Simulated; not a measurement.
# Te2Mo (Pm): further runs

Aim: see how the results for Te2Mo move with the level of theory and the settings. Levels: BLYP, PBE. Tasks: relaxation of cell and atoms, single point.

All numbers are computed with an electronic-structure code; they aren't measurements. Logs are shortened: lines on timing, memory, paths and dates and some standing lists are left out, and cuts for length are marked.

**1. The structure**

The structure is monoclinic, space group Pm (No. 6). Conventional cell: a = 6.346 Å, b = 3.494 Å, c = 14.866 Å, α = 90.00°, β = 92.12°, γ = 90.00°. Te (site symmetry m) has 3 Mo at 2.82 to 2.84 Å as nearest neighbours. Te (site symmetry m) is surrounded by 3 Mo at 2.82 to 2.84 Å. Around Te (site symmetry m) lie 3 Mo at 2.70 to 2.71 Å. Te (site symmetry m) has 3 Mo at 2.70 to 2.71 Å as nearest neighbours. Te (site symmetry m) is surrounded by 3 Mo at 2.70 to 2.71 Å. Te (site symmetry m) has 3 Mo at 2.70 to 2.71 Å as nearest neighbours. Te (site symmetry m) has 3 Mo at 2.82 to 2.84 Å as nearest neighbours. Te (site symmetry m) is surrounded by 3 Mo at 2.82 to 2.84 Å.

The cell is a database's computed one.

**2. Relaxation of cell and atoms, BLYP**

File input.yaml:

```yaml
crystal:
  lattice:
    - [6.3464495577, 0.0, 0.0]
    - [0.0, 3.49421554, 0.0]
    - [-0.5490254083, 0.0, 14.8561586148]
  atoms:
    - { symbol: Te, position: [0.06308657, 0.5, 0.40139181] }
    - { symbol: Te, position: [0.93626097, 0.0, 0.59892358] }
    - { symbol: Te, position: [0.56720469, 0.0, 0.36206281] }
    - { symbol: Te, position: [0.43253951, 0.5, 0.63827401] }
    - { symbol: Te, position: [0.09104745, 0.0, 0.13792275] }
    - { symbol: Te, position: [0.90945389, 0.5, 0.86175202] }
    - { symbol: Te, position: [0.58109276, 0.5, 0.09854983] }
    - { symbol: Te, position: [0.41934698, 0.0, 0.90115399] }
    - { symbol: Mo, position: [0.31968622, 0.0, 0.50682682] }
    - { symbol: Mo, position: [0.6797845, 0.5, 0.49352002] }
    - { symbol: Mo, position: [0.1814915, 0.5, 0.00653163] }
    - { symbol: Mo, position: [0.81900395, 0.0, 0.99308972] }
hamiltonian:
  xc: blyp
  pseudopotentials: { kind: paw }
kpoints:
  mp_grid: { grid: [3, 6, 2] }
scf:
  occupations: { method: fermi_dirac, width: 0.05 }
output:
  forces: true
  stress: true
  eigenvalues: true
relax:
  f_tol: 0.01
  max_steps: 40
  cell: { stress_tol: 0.05 }
```

Potentials or basis: built-in PAW.

On the command line:

```
$ dft run input.yaml --threads 4 --pin off --max-ram 11264MiB --backend cpu --events-out ev --progress --plain --runs-dir out
```

The log of the run:

```text
Warning: RAYON_NUM_THREADS=4 ignored (pool sized by the plan → 4); use --threads N
Engine: dft, aarch64-unknown-linux-gnu
Pseudopotentials: kind: paw
Pseudopotential: Te, paw, valence charge 16, recommended cutoff 420 eV (normal), Te.paw
Pseudopotential: Mo, paw, valence charge 14, recommended cutoff 420 eV (normal), Mo.paw
Functional definition: BLYP
  parameter beta = 0.0042
  parameter a = 0.04918
  parameter b = 0.132
  parameter c = 0.2533
  parameter d = 0.349
  exchange = b88_x(beta = beta)
  correlation = lyp_c(a = a, b = b, c = c, d = d)
Crystal: 12 atoms, lattice volume = 329.448 Å³
Basis set: ecut = 420 eV, 6429 PW (Γ), exchange–correlation on 90×48×200 points (8 copies of the dense FFT grid, shifted against one another)
Bands: 111, of which v1, the nominal top of the filled ones, is band 92 counted from 1 (91 counted from 0)
Symmetry: 2 space group operations
Space group: Pm (ITA 6), of the structure as read, at distance tolerance 6.9e-5 Å
k-points: 16 of 36 (time reversal used)
Non-local potential: Te, projectors of the file, l = 0: 2, l = 1: 2, l = 2: 2, l = 3: 2
Non-local potential: Mo, projectors of the file, l = 0: 3, l = 1: 2, l = 2: 2, l = 3: 1
PAW form: soft (Blöchl's): semilocal exchange-correlation on the pseudo side does not see the compensation charge
PAW frozen core: Te, regenerated for the run's functional, and the local potential with it (the file was generated under x = pbe(κ = 0.804, μ = 0.2195149727645171), c = pbe(β = 0.06672455060314922))
PAW frozen core: Mo, regenerated for the run's functional, and the local potential with it (the file was generated under x = pbe(κ = 0.804, μ = 0.2195149727645171), c = pbe(β = 0.06672455060314922))
PAW one-centre angular grid: Te, 590 points (default); XC on 64 Gauss nodes
PAW one-centre angular grid: Mo, 590 points (default); XC on 64 Gauss nodes
Initial density: superposition of atomic densities (neutral atoms: chi_scale 0, normalization atom), corrected by the library's trained network
Initial wavefunctions: pseudopotential atomic-orbital guess
Functional: x = b88, c = lyp
SCF iter   1: F=—  HF=-75855.968036 eV  |F-HF|=—  |Δ(HF+E_count)|=         —  Δρ=8.38e-3  dr2=4.46e-1  ethr=1.77e-3  ⟨swp⟩=6.2  Hψ=6526  notcnv=0  defer=21
preconditioner: auto → LDOS  [metal: Δε(μ)=0.035 eV  Ē_g=7.093 eV  σ=0.050 eV  W_gap=0.17  n_scr=92 (ndim 8)  ℏωp=17.4 eV  f_vac=0.086  D(μ)=2.92/eV (n_scr^D=10)  β→1.0]
SCF iter   2: F=—  HF=-75856.042685 eV  |F-HF|=—  |Δ(HF+E_count)|=   7.46e-2  Δρ=8.33e-3  dr2=1.18e0  ethr=2.42e-4  ⟨swp⟩=3.0  Hψ=2910  notcnv=0  defer=138  recentre
SCF iter   3: F=—  HF=-75855.927069 eV  |F-HF|=—  |Δ(HF+E_count)|=   1.16e-1  Δρ=4.15e-3  dr2=1.81e-1  ethr=2.42e-4  ⟨swp⟩=3.0  Hψ=2423  notcnv=0  defer=138
SCF iter   4: F=—  HF=-75855.909651 eV  |F-HF|=—  |Δ(HF+E_count)|=   1.74e-2  Δρ=4.46e-4  dr2=5.29e-4  ethr=9.86e-5  ⟨swp⟩=2.0  Hψ=2169  notcnv=0  defer=140
SCF iter   5: F=—  HF=-75855.909829 eV  |F-HF|=—  |Δ(HF+E_count)|=   1.77e-4  Δρ=1.46e-4  dr2=4.86e-5  ethr=2.88e-7  ⟨swp⟩=2.1  Hψ=3009  notcnv=0  defer=140
SCF iter   6: F=—  HF=-75855.909756 eV  |F-HF|=—  |Δ(HF+E_count)|=   7.30e-5  Δρ=4.55e-5  dr2=5.45e-6  ethr=2.64e-8  ⟨swp⟩=2.0  Hψ=3130  notcnv=0  defer=140
SCF iter   7: F=—  HF=-75855.909761 eV  |F-HF|=—  |Δ(HF+E_count)|=   4.84e-6  Δρ=1.66e-5  dr2=2.01e-6  ethr=2.96e-9  ⟨swp⟩=2.0  Hψ=2216  notcnv=0  defer=140
SCF iter   8: F=—  HF=-75855.909761 eV  |F-HF|=—  |Δ(HF+E_count)|=   1.57e-7  Δρ=6.37e-6  dr2=2.73e-7  ethr=1.09e-9  ⟨swp⟩=2.0  Hψ=2086  notcnv=0  defer=140
SCF iter   9: F=-75855.909761 eV  HF=-75855.909761 eV  |F-HF|=6.34e-9  |Δ(HF+E_count)|=   3.37e-8  Δρ=2.30e-6  dr2=2.48e-8  ethr=5.43e-11  ⟨swp⟩=11.1  Hψ=7383  notcnv=0
SCF 1 converged in 9 iterations: F = -75855.909761 eV  dr2 = 2.48e-8
[... 291 lines left out ...]
  E_kinetic    = 3209.373752
  E_local      = -38112.372946  (includes V_loc(G=0)·N_el)
  E_nonlocal   = -1922.631106
  E_hartree    = 19356.075735
  E_xc         = -1696.783706
  E_vxc        = -1704.658578  (∫ρ·V_xc dr)
  E_paw        = -50323.908345  (= ΣΔE_a)
  E_vpaw       = -3597.448394  (= ΣTr[D̂ρ^β])
  E_aug_tail   = -0.001520  (compensation charges beyond the density's cutoff)
  E_ewald      = -6366.428237
  E_core_change = 0.133026  (= ΣΔE_core)
  E_smearing   = -0.022736  (= −TS)
  E_closure    = 0.000000  (closes the sum)
  Σ components = -75856.566081   (vs F -75856.566081, Δ=0.00e0)
--- Forces (eV/Å), atoms counted from 1 ---
  atom   1  Te     0.00063516    -0.00000000     0.00020621
  atom   2  Te    -0.00062799     0.00000000    -0.00029158
  atom   3  Te     0.00106415    -0.00000000     0.00104605
  atom   4  Te    -0.00104802     0.00000000    -0.00099834
  atom   5  Te     0.00164389    -0.00000000    -0.00044576
  atom   6  Te    -0.00163834     0.00000000     0.00054606
  atom   7  Te     0.00067380    -0.00000000    -0.00003383
  atom   8  Te    -0.00064533     0.00000000     0.00020590
  atom   9  Mo    -0.00298896    -0.00000000     0.00012721
  atom  10  Mo     0.00296714     0.00000000    -0.00005442
  atom  11  Mo     0.00285626     0.00000000    -0.00003017
  atom  12  Mo    -0.00289157    -0.00000000    -0.00027729
  max |Σ_I F_I| component: 1.83e-7 eV/Å
--- Stress (GPa, compression-positive) ---
       -0.000948      -0.000000       0.000606
       -0.000000       0.004421      -0.000000
        0.000606      -0.000000       0.039773
  P = ⅓ Tr σ = 0.0144 GPa (0.144 kbar)
--- Band table (eV; the first three rows and the last of 16) ---
  k-point 0: bands = ["-54.8204", "-54.8203", "-54.7778", "-54.7777", "-30.4348", "-30.4347", "-30.4291", "-30.4291", "-30.4215", "-30.4214", "-30.4209", "-30.4208", "-30.3951", "-30.3950", "-30.3891", "-30.3890", "-30.3739", "-30.3738", "-30.3627", "-30.3626", "-30.3537", "-30.3536", "-30.3518", "-30.3517", "-30.2589", "-30.2588", "-30.2568", "-30.2568", "-30.2476", "-30.2476", "-30.2458", "-30.2458", "-30.1986", "-30.1985", "-30.1903", "-30.1903", "-30.1499", "-30.1498", "-30.1441", "-30.1440", "-30.1361", "-30.1360", "-30.1329", "-30.1328", "-28.9991", "-28.9990", "-28.9745", "-28.9743", "-28.9046", "-28.9045", "-28.8470", "-28.8469", "-28.7382", "-28.7381", "-28.6343", "-28.6342", "-6.0716", "-6.0711", "-5.2731", "-5.2722", "-4.5720", "-4.5719", "-4.3654", "-4.3651", "1.2577", "1.2587", "1.7464", "1.7610", "2.1639", "2.1657", "2.7152", "2.7221", "3.8726", "3.8804", "3.9156", "3.9157", "4.0529", "4.0529", "4.6440", "4.6730", "4.7816", "4.7839", "5.1100", "5.1343", "5.4852", "5.5189", "5.6240", "5.6243", "6.0342", "6.0462", "6.3171", "6.3175", "6.9331", "6.9381", "7.1238", "7.1240", "7.8465", "7.8642", "8.2120", "8.2123", "8.3355", "8.3468", "9.2716", "9.2778", "9.2933", "9.2934", "9.3124", "9.3145", "9.9857", "10.6674", "10.8905"]
  k-point 1: bands = ["-54.8204", "-54.8203", "-54.7778", "-54.7777", "-30.4348", "-30.4347", "-30.4291", "-30.4291", "-30.4215", "-30.4214", "-30.4209", "-30.4208", "-30.3951", "-30.3950", "-30.3891", "-30.3890", "-30.3739", "-30.3738", "-30.3627", "-30.3626", "-30.3537", "-30.3536", "-30.3518", "-30.3517", "-30.2589", "-30.2588", "-30.2568", "-30.2568", "-30.2476", "-30.2476", "-30.2458", "-30.2458", "-30.1986", "-30.1985", "-30.1903", "-30.1903", "-30.1499", "-30.1498", "-30.1441", "-30.1440", "-30.1361", "-30.1360", "-30.1329", "-30.1328", "-28.9991", "-28.9990", "-28.9745", "-28.9743", "-28.9046", "-28.9045", "-28.8470", "-28.8469", "-28.7382", "-28.7381", "-28.6343", "-28.6342", "-6.0714", "-6.0713", "-5.2727", "-5.2726", "-4.5720", "-4.5719", "-4.3653", "-4.3652", "1.2582", "1.2582", "1.7536", "1.7537", "2.1648", "2.1649", "2.7187", "2.7188", "3.8764", "3.8765", "3.9157", "3.9157", "4.0529", "4.0529", "4.6584", "4.6585", "4.7829", "4.7830", "5.1211", "5.1213", "5.5027", "5.5028", "5.6240", "5.6243", "6.0402", "6.0403", "6.3173", "6.3173", "6.9356", "6.9357", "7.1238", "7.1240", "7.8551", "7.8556", "8.2121", "8.2122", "8.3400", "8.3403", "9.2752", "9.2754", "9.2933", "9.2934", "9.3133", "9.3135", "10.2218", "10.2229", "11.1319"]
  k-point 2: bands = ["-54.8168", "-54.8166", "-54.7798", "-54.7797", "-30.4316", "-30.4315", "-30.4254", "-30.4253", "-30.4226", "-30.4225", "-30.4219", "-30.4218", "-30.3965", "-30.3964", "-30.3909", "-30.3908", "-30.3729", "-30.3728", "-30.3632", "-30.3631", "-30.3540", "-30.3539", "-30.3522", "-30.3521", "-30.2552", "-30.2551", "-30.2534", "-30.2533", "-30.2494", "-30.2493", "-30.2476", "-30.2475", "-30.1992", "-30.1992", "-30.1922", "-30.1921", "-30.1497", "-30.1497", "-30.1445", "-30.1444", "-30.1355", "-30.1354", "-30.1326", "-30.1325", "-29.0012", "-29.0011", "-28.9954", "-28.9953", "-28.8941", "-28.8940", "-28.8580", "-28.8580", "-28.7298", "-28.7297", "-28.6379", "-28.6378", "-5.8107", "-5.8102", "-5.1141", "-5.1133", "-4.4666", "-4.4665", "-4.2206", "-4.2203", "1.5275", "1.5284", "2.0305", "2.0442", "2.2500", "2.2504", "2.7962", "2.8052", "3.5685", "3.5695", "3.5723", "3.5762", "3.9866", "3.9878", "4.0034", "4.0058", "4.7022", "4.7033", "4.9552", "4.9730", "5.1759", "5.1845", "5.4116", "5.4123", "5.8108", "5.8292", "5.9518", "5.9935", "6.2760", "6.2819", "7.3652", "7.3753", "8.0487", "8.0506", "8.0778", "8.0810", "8.1749", "8.1916", "8.1955", "8.1984", "8.8184", "8.8664", "9.2721", "9.2888", "10.4511", "11.0337", "11.3927"]
  k-point 15: bands = ["-54.7958", "-54.7958", "-54.7957", "-54.7957", "-30.4289", "-30.4289", "-30.4288", "-30.4288", "-30.4144", "-30.4144", "-30.4144", "-30.4143", "-30.3990", "-30.3990", "-30.3989", "-30.3989", "-30.3677", "-30.3677", "-30.3676", "-30.3676", "-30.3538", "-30.3538", "-30.3537", "-30.3537", "-30.2533", "-30.2533", "-30.2533", "-30.2533", "-30.2429", "-30.2429", "-30.2429", "-30.2429", "-30.1993", "-30.1993", "-30.1993", "-30.1992", "-30.1471", "-30.1471", "-30.1471", "-30.1470", "-30.1327", "-30.1327", "-30.1326", "-30.1326", "-29.0475", "-29.0475", "-29.0473", "-29.0473", "-28.8596", "-28.8596", "-28.8596", "-28.8596", "-28.6799", "-28.6799", "-28.6798", "-28.6798", "-4.4825", "-4.4825", "-4.4823", "-4.4823", "-4.1151", "-4.1151", "-4.1150", "-4.1150", "1.2737", "1.2737", "1.2740", "1.2740", "2.1615", "2.1615", "2.1617", "2.1617", "3.1834", "3.1834", "3.1865", "3.1865", "3.9120", "3.9121", "3.9135", "3.9135", "4.3472", "4.3472", "4.3491", "4.3491", "4.6955", "4.6955", "4.6960", "4.6961", "5.3776", "5.3777", "5.3787", "5.3788", "7.2170", "7.2170", "7.2180", "7.2180", "8.0176", "8.0176", "8.0188", "8.0188", "8.3332", "8.3332", "8.3506", "8.3507", "9.4224", "9.4224", "9.4376", "9.4376", "10.9564", "10.9566", "10.9967"]
--- Relaxed structure (18 steps of the walk, 17 accepted, 3 SCFs on fresh bases) ---
  F+E_penalty+E_count = -75856.56608130 eV   max|allowed force component| = 2.989e-3 eV/Å   (the final SCF, on the basis selected at the relaxed cell)
  cell:  # Å, volume = 485.6098 Å³
    - [6.498442198845835, -1.4258516363930166e-17, 0.06421464898345203]
    - [-7.850425502199227e-18, 3.5924791605511865, -3.1054964732829447e-16]
    - [-0.4118565580769675, -1.3191128831773985e-15, 20.796914903937353]
  atoms:
    - { symbol: Te, position: [0.07078514371858055, 0.49999999999999994, 0.42796201682107665] }
    - { symbol: Te, position: [0.9288163979757474, 2.5498731362315676e-17, 0.5719137711102348] }
    - { symbol: Te, position: [0.5787356130047226, -3.617958908956614e-17, 0.4003864337573613] }
    - { symbol: Te, position: [0.4208659132133907, 0.49999999999999994, 0.5994881418414797] }
    - { symbol: Te, position: [0.08543047143361265, 3.61678458899157e-17, 0.09961156535475778] }
    - { symbol: Te, position: [0.9149676139098534, 0.5, 0.9005134304900925] }
    - { symbol: Te, position: [0.5757494455137752, 0.5, 0.07203695676179186] }
    - { symbol: Te, position: [0.42464771575492427, -2.5425765400056682e-17, 0.9280865088996056] }
    - { symbol: Mo, position: [0.3192692129268502, 2.157931716144094e-18, 0.5045410073286938] }
    - { symbol: Mo, position: [0.6803329699457321, 0.49999999999999994, 0.4953337278476612] }
    - { symbol: Mo, position: [0.18102761546348364, 0.5, 0.004667687439138188] }
    - { symbol: Mo, position: [0.8193708771393273, -2.2355421306668384e-18, 0.9954577423481066] }
```

Wall time 7.6 min (4 threads of Arm Neoverse V2, shared host); peak memory 1.7 GiB.

Results:

```yaml
Free_energy: -75856.5661 eV
Relaxed_volume: 40.47 Å³/atom
Relaxed_cell: a = 6.499 Å, b = 3.592 Å, c = 20.801 Å, α = 90.00°, β = 90.57°, γ = 90.00°
Space_group_after_relaxing_to_0.05_Å: P2_1/m (No. 11)
Energy_gained_by_relaxing: 54.7 meV/atom
Ionic_steps: 20
Pressure_after_relaxing: 0.0 GPa
Band_gap_on_the_k_mesh: none (metal or under the smearing width)
```

Forces in eV/Å, atoms in the order of the input:
```
Te   0.001  0.000  0.000
Te  -0.001  0.000  0.000
Te   0.001  0.000  0.001
Te  -0.001  0.000 -0.001
Te   0.002  0.000  0.000
Te  -0.002  0.000  0.001
Te   0.001  0.000  0.000
Te  -0.001  0.000  0.000
Mo  -0.003  0.000  0.000
Mo   0.003  0.000  0.000
Mo   0.003  0.000  0.000
Mo  -0.003  0.000  0.000
```

Step by step:
| step | energy change (eV) | largest force (eV/Å) | volume (Å³) |
| --- | --- | --- | --- |
| 1 | 0.0000 | 0.6758 | 329.45 |
| 2 | -0.0872 | 1.0444 | 373.11 |
| 3 | -0.4794 | 0.1663 | 375.52 |
| 4 | -0.5495 | 0.0393 | 386.15 |
| 5 | -0.5585 | 0.0311 | 394.85 |
| 6 | -0.5587 | 0.0037 | 395.04 |
| 7 | -0.5857 | 0.0042 | 395.04 |
| 8 | -0.6007 | 0.0116 | 405.27 |
| 9 | -0.6164 | 0.0746 | 422.09 |
| 10 | -0.6238 | 0.0154 | 433.51 |
| 11 | -0.6248 | 0.0095 | 437.29 |
| 12 | -0.6244 | 0.0080 | 443.53 |
| 13 | -0.6248 | 0.0037 | 441.69 |
| 14 | -0.6371 | 0.0037 | 441.69 |
| 15 | -0.6410 | 0.0159 | 449.70 |
| 16 | -0.6458 | 0.0622 | 466.72 |
| 17 | -0.6447 | 0.1452 | 484.35 |
| 18 | -0.6435 | 0.0680 | 495.62 |
| 19 | -0.6485 | 0.0030 | 485.61 |
| 20 | -0.6563 | 0.0030 | 485.61 |

Final structure:
```cif
data_structure
_symmetry_space_group_name_H-M 'P 1'
_symmetry_Int_Tables_number 1
_cell_length_a 6.4988
_cell_length_b 3.5925
_cell_length_c 20.8010
_cell_angle_alpha 90.000
_cell_angle_beta 90.568
_cell_angle_gamma 90.000
_cell_volume 485.61
loop_
_atom_site_label
_atom_site_type_symbol
_atom_site_fract_x
_atom_site_fract_y
_atom_site_fract_z
_atom_site_occupancy
Te1 Te 0.07079 0.50000 0.42796 1
Te2 Te 0.92882 0.00000 0.57191 1
Te3 Te 0.57874 0.00000 0.40039 1
Te4 Te 0.42087 0.50000 0.59949 1
Te5 Te 0.08543 0.00000 0.09961 1
Te6 Te 0.91497 0.50000 0.90051 1
Te7 Te 0.57575 0.50000 0.07204 1
Te8 Te 0.42465 0.00000 0.92809 1
Mo1 Mo 0.31927 0.00000 0.50454 1
Mo2 Mo 0.68033 0.50000 0.49533 1
Mo3 Mo 0.18103 0.50000 0.00467 1
Mo4 Mo 0.81937 0.00000 0.99546 1
```

Caveat: the volume moved by over 15 %; the plane-wave basis is chosen anew once the cell has moved, so the energies of steps on either side of that aren't comparable; this functional lacks dispersion, which binds the layers, so the pressure and a relaxed spacing across them are unreliable, and here the layers came unbound; the PAW data sets come from PBE, with cores solved anew for the run's functional, which leaves a small shift of forces and pressure. Spin-orbit coupling is left out, which matters for the levels of Te.

**3. Single point, PBE**

input.yaml: that of step 2 with these lines changed.

```diff
@@ -19,8 +19,8 @@
 hamiltonian:
-  xc: blyp
+  xc: pbe
   pseudopotentials: { kind: paw }
 kpoints:
-  mp_grid: { grid: [3, 6, 2] }
+  mp_grid: { grid: [4, 8, 2] }
 scf:
-  occupations: { method: fermi_dirac, width: 0.05 }
+  occupations: { method: gaussian, width: 0.011 }
 output:
@@ -29,5 +29,5 @@
   eigenvalues: true
-relax:
-  f_tol: 0.01
-  max_steps: 40
-  cell: { stress_tol: 0.05 }
+  write_density: true
+  write_potential: true
+  elf: true
+  volumetric_format: npy
```

Potentials or basis: built-in PAW.

On the command line:

```
$ dft run input.yaml --threads 4 --pin off --max-ram 11264MiB --backend cpu --events-out ev --progress --plain --runs-dir out
```

Run time: 34 s. Hardware: 4 threads of Arm Neoverse V2, shared host; peak memory 1.5 GiB.

Results (log left out):

- Free energy: -75666.7682 eV
- Pressure: 0.7 GPa
- Largest force: 0.206 eV/Å
- Band gap on the k mesh: none (metal or under the smearing width)

Forces on the atoms (eV/Å):
```
Te  -0.041  0.000  0.002
Te   0.050  0.000 -0.002
Te   0.014  0.000 -0.192
Te  -0.025  0.000  0.193
Te   0.012  0.000  0.196
Te  -0.012  0.000 -0.206
Te  -0.051  0.000  0.004
Te   0.053  0.000 -0.009
Mo  -0.075  0.000 -0.095
Mo   0.077  0.000  0.091
Mo   0.071  0.000 -0.080
Mo  -0.073  0.000  0.096
```

Stress tensor (GPa, compression positive):
```
0.91 0.00 0.00
0.00 0.06 0.00
0.00 0.00 1.12
```

Levels at points of the mesh, in eV from the Fermi level:
| k point | band 89 | band 90 | band 91 | band 92 | band 93 | band 94 | band 95 | band 96 |
| --- | --- | --- | --- | --- | --- | --- | --- | --- |
| (0.00, 0.00, 0.00) | -0.35 | -0.16 | 0.02 | 0.12 | 0.59 | 0.76 | 1.02 | 1.05 |
| (0.00, 0.00, -0.50) | -0.22 | -0.21 | 0.06 | 0.07 | 0.63 | 0.66 | 1.03 | 1.04 |
| (0.00, -0.50, 0.00) | -1.44 | -1.44 | -1.43 | -1.43 | 1.09 | 1.10 | 1.15 | 1.15 |
| (0.00, -0.50, -0.50) | -1.46 | -1.46 | -1.43 | -1.43 | 1.10 | 1.10 | 1.14 | 1.14 |
| (-0.50, 0.00, 0.00) | -0.74 | -0.73 | -0.72 | -0.71 | 0.11 | 0.13 | 0.96 | 0.98 |
| (-0.50, 0.00, -0.50) | -0.74 | -0.72 | -0.67 | -0.62 | 0.12 | 0.15 | 0.96 | 0.98 |
| (-0.50, -0.50, 0.00) | -0.93 | -0.93 | -0.90 | -0.90 | 1.03 | 1.03 | 1.05 | 1.05 |
| (-0.50, -0.50, -0.50) | -0.93 | -0.93 | -0.90 | -0.90 | 1.03 | 1.03 | 1.05 | 1.05 |

Caveat: this functional lacks dispersion, which binds the layers, so the pressure and a relaxed spacing across them are unreliable. Spin-orbit coupling is left out, which matters for the levels of Te.
